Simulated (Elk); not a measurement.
HoBi: Fourier components of the all-electron density

```
CELL_PARAMETERS angstrom
0.00000 3.14289 3.14289
3.14289 0.00000 3.14289
3.14289 3.14289 0.00000
ATOMIC_POSITIONS crystal
Ho 0.00000 0.00000 0.00000
Bi 0.50000 0.50000 0.50000
```

Atom numbers follow the list: Ho1, Bi2.

The conventional cell has a = 6.286 Å, b = 6.286 Å, c = 6.286 Å, α = 90.00°, β = 90.00°, γ = 90.00°. Ho (atom 1) is surrounded by 6 Bi at 3.14 Å. Bi (atom 2) has 6 Ho at 3.14 Å as nearest neighbours.

The cell is the one relaxed in the Materials Project (mp-22866), not relaxed further here; entries there can be hypothetical.

Where the f shell is localised, expect the real compound to differ from this run without U.

Runs of this kind can end on a higher state of the open shell or of the magnetic order, so this needn't be the ground state of the method.

Spin–orbit coupling is left out, though it moves levels of the heavy atoms by tenths of an eV or more.

All numbers below come from DFT, PBE, all-electron APW+lo, Dirac cores, scalar-relativistic bands in Elk 11.2.3 with local patches.

Numerical set-up: a Γ-centred 9×9×9 k mesh, Fermi–Dirac smearing of 0.0816 eV, R·Kmax = 8 on the mean sphere radius, lmax = 10, spin-polarised from start moments Ho1 up, ending with a cell moment of 3.69 μB; no run of a second program bears this one out, and levels, gaps and moments can depend on Elk's basis and start.

|F| is in electrons for the cell listed above (2 atoms), for atoms at rest (no thermal factor, no anomalous dispersion); h k l refer to that cell's reciprocal vectors, one member of each set of equal d and |F|.

| h k l | count | d (Å) | sin θ/λ (1/Å) | F modulus (e) |
| --- | --- | --- | --- | --- |
| 1 1 1 | 8 | 3.6291 | 0.138 | ? |
| 0 1 1 | 6 | 3.1429 | 0.159 | ? |
| 1 2 1 | 12 | 2.2224 | 0.225 | 122.16 |
| 0 1 2 | 24 | 1.8952 | 0.264 | 13.53 |
| 2 0 0 | 8 | 1.8146 | 0.276 | 114.77 |
| 2 2 0 | 6 | 1.5714 | 0.318 | 109.07 |
| 3 1 1 | 24 | 1.4421 | 0.347 | 13.03 |
| 1 -1 -2 | 24 | 1.4055 | 0.356 | 104.02 |
| 2 3 3 | 24 | 1.2831 | 0.390 | 99.75 |
| 3 1 3 | 24 | 1.2097 | 0.413 | 12.51 |
| 0 0 3 | 8 | 1.2097 | 0.413 | 12.54 |
| 0 2 -2 | 12 | 1.1112 | 0.450 | 92.78 |
| 4 1 2 | 48 | 1.0625 | 0.471 | 12.06 |
| 1 -3 0 | 24 | 1.0476 | 0.477 | 89.86 |
| 3 3 0 | 6 | 1.0476 | 0.477 | 89.88 |
| 4 1 3 | 24 | 0.9939 | 0.503 | ? |
| 4 1 0 | 24 | 0.9586 | 0.522 | 11.65 |
| 4 2 0 | 24 | 0.9476 | 0.528 | 84.83 |
| 4 0 0 | 8 | 0.9073 | 0.551 | 82.63 |
| 0 3 4 | 24 | 0.8802 | 0.568 | 11.29 |

(1) Fill in the row 1 1 1.

(2) Fill in the row 0 1 1.

(3) Fill in the row 4 1 3.

(4) What is F(000)?

Results:

(1) |F| = 15.32 e.

(2) |F| = 132.25 e.

(3) |F| = 87.23 e.

(4) The number of electrons in the cell, 150.

The Elk run behind this (2 atoms in its input) took 8.8 min of wall time on one thread of Arm Neoverse N1. Launch command: `OMP_NUM_THREADS=1 elk`. The host was shared, so the time is rough.
